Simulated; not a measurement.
**Fe: the effect of functional**

The system is Fe.

```
Fe
1.0
     0.02466    1.74032    1.76881
     1.76939    0.00758    1.78590
     1.79126    1.77927   -0.01429
Fe
1
Direct
  0.00000 0.00000 0.00000
```

This isn't the form of Fe at room conditions, which is bcc.

The cell isn't the ideal one: cell sheared at random, sigma 0.01, atoms nudged by 0.01 Å.

Alike in all runs:

```yaml
Program: an electronic-structure code
Task: projected density of states
Potentials_or_basis: built-in PAW
k_mesh: 7 × 7 × 7
Occupations: fermi-dirac, width 0.05 eV
Spin: collinear spin, ferromagnetic start
Starting_moments: "[3.0] μB"
```

Question: One run gave: pressure -29.0 GPa; moment 1.08 μB. Which functional did it use?
A. PBEsol
B. r2SCAN
C. BLYP
D. LDA

Answer: D.

| functional | cutoff | pressure (GPa) | moment (μB) |
| --- | --- | --- | --- |
| LDA | 420 eV | -29.0 | 1.08 |
| PBEsol | 420 eV | -18.6 | 1.28 |
| BLYP | 420 eV | 1.0 | 1.28 |
| r2SCAN | 500 eV | 20.8 | 2.74 |

Caveats: all runs use coarse meshes; the PAW data sets come from PBE, with cores solved anew for the run's functional, which leaves a small shift of forces and pressure; the density of states is complete only up to the lowest level of the last band computed; the pressure on the cell as given is tens of GPa (some runs); the potentials were made for another functional, which shifts forces and pressure (some runs); the magnetic or orbital state may not be the lowest (some runs).

Not every run made on this cell is shown here.

Timing: 4 timed runs behind this needed 16 to 19 s of wall time each, on 2 threads of Arm Neoverse V1. Launch command: `dft run input.yaml --threads 2 --pin off --max-ram 5632MiB --backend cpu --events-out ev --progress --plain --runs-dir out`. The hosts were shared, and the program was a development build.
